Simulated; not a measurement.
# BAsO4: further runs on the relaxed cell

An exercise on one series of results from a longer session: the logs are not shown, and one member is left open.

Computed with an electronic-structure code (DFT LDA, scalar-relativistic, plane waves, PAW, unless a step's input says otherwise).

2 further runs of the same task are left out: 2 set aside as unsound or not needed. Runs told in other sessions of the task aren't counted.

## The structure to begin with

Symmetry: I-4, No. 82, tetragonal system. Conventional cell: a = 4.439 Å, b = 4.439 Å, c = 6.742 Å, α = 90.00°, β = 90.00°, γ = 90.00°. B (site symmetry -4) has 4 O at 1.46 Å in its first shell of neighbours. As (site symmetry -4) has 4 O at 1.69 Å in its first shell of neighbours. Around O (site symmetry 1) lie 1 B at 1.46 Å and 1 As at 1.69 Å.

Structure file:

```cif
data_structure
_symmetry_space_group_name_H-M 'I-4'
_symmetry_Int_Tables_number 82
_cell_length_a 4.4386
_cell_length_b 4.4386
_cell_length_c 6.7417
_cell_angle_alpha 90.000
_cell_angle_beta 90.000
_cell_angle_gamma 90.000
_cell_volume 132.82
loop_
_atom_site_label
_atom_site_type_symbol
_atom_site_symmetry_multiplicity
_atom_site_Wyckoff_symbol
_atom_site_fract_x
_atom_site_fract_y
_atom_site_fract_z
_atom_site_occupancy
B1 B 2 c 0.00000 0.50000 0.25000 1
As1 As 2 a 0.00000 0.00000 0.00000 1
O1 O 8 g 0.16318 0.27724 0.13278 1
```

This cell was relaxed beforehand with the same method: volume 11.07 Å³/atom, gap on the mesh 4.72 eV.

The first run:

Input file input.yaml:

```yaml
crystal:
  lattice:
    - [-2.1968798867, 2.1968798867, 3.3368097759]
    - [2.1968798867, -2.1968798867, 3.3368097759]
    - [2.1968798867, 2.1968798867, -3.3368097759]
  atoms:
    - { symbol: B, position: [0.75, 0.25, 0.5] }
    - { symbol: As, position: [0.0, 0.0, 0.0] }
    - { symbol: O, position: [0.4100206778, 0.2959636625, 0.4404234121] }
    - { symbol: O, position: [0.7040363375, 0.1444597496, 0.1140570153] }
    - { symbol: O, position: [0.8555402504, 0.9695972656, 0.5595765879] }
    - { symbol: O, position: [0.0304027344, 0.5899793222, 0.8859429847] }
basis:
  ecutwfc: 420
kpoints:
  mp_grid: { grid: [8, 8, 8] }
hamiltonian:
  xc: lda
scf:
  occupations: { method: gaussian, width: 0.02 }
output:
  forces: true
  stress: true
  eigenvalues: true
relax:
  adjacent_minimum: "off"
  f_tol: 0.01
  max_steps: 30
  cell: { stress_tol: 0.1, fix: [volume] }
```

The run is started by

```bash
dft run input.yaml --threads 1 --pin off --max-ram 2560MiB --backend cpu --events-out ev --progress --plain --runs-dir out
```

Steps of the session up to this table: The cell scaled to 0.97 of its volume; Point at V/V0 = 1.03; Point at V/V0 = 0.94; Point at V/V0 = 1.06; Point at V/V0 = 0.91; The cell scaled to 1.10 of its volume; Point at V/V0 = 0.88.

One table of the session follows, with a row left open; its other results are not shown here.

It belongs to the step «Equation of state». 

| volume (Å³/atom) | energy above the lowest point (meV/atom) | pressure (GPa) | gap on the mesh (eV) |
| --- | --- | --- | --- |
| 9.740 | 31.0 | 8.18 | 4.81 |
| 10.072 | 16.6 | 5.75 | 4.82 |
| 10.404 | 7.0 | 3.57 | 4.79 |
| 10.736 | 1.7 | 1.71 | 4.76 |
| 11.068 | 0.0 | 0.01 | 4.72 |
| 11.400 | 1.6 | -1.48 | 4.69 |
| 11.732 | ? | ? | ? |
| 12.175 | 15.8 | -4.31 | 4.61 |

Q: Estimate the row for volume (Å³/atom) = 11.732 from the others.

Worked estimate for «energy above the lowest point (meV/atom)». A straight line through the neighbours (11.400, 1.6) and (12.175, 15.8) gives 1.6 + (15.8 − 1.6) × (11.732 − 11.400) / (12.175 − 11.400) = 7.7; a parabola fitted to 3 rows on both sides gives 5.9.

**Answer.** energy above the lowest point (meV/atom): 5.9; pressure (GPa): -2.77; gap on the mesh (eV): 4.66. In «energy above the lowest point (meV/atom)» the line misses by +1.8 and the parabola by 0.0.

Wall-clock times with 6 atoms in the input, where recorded: LDA fixed-volume relaxation (7 runs), 87 s to 2.1 min each on one thread of AMD EPYC 7R43 (Zen 3); LDA cell relaxation, 1.9 min on one thread of Arm Neoverse V1. Each time covers all that its run computed. The hosts were shared, and the program was a development build.
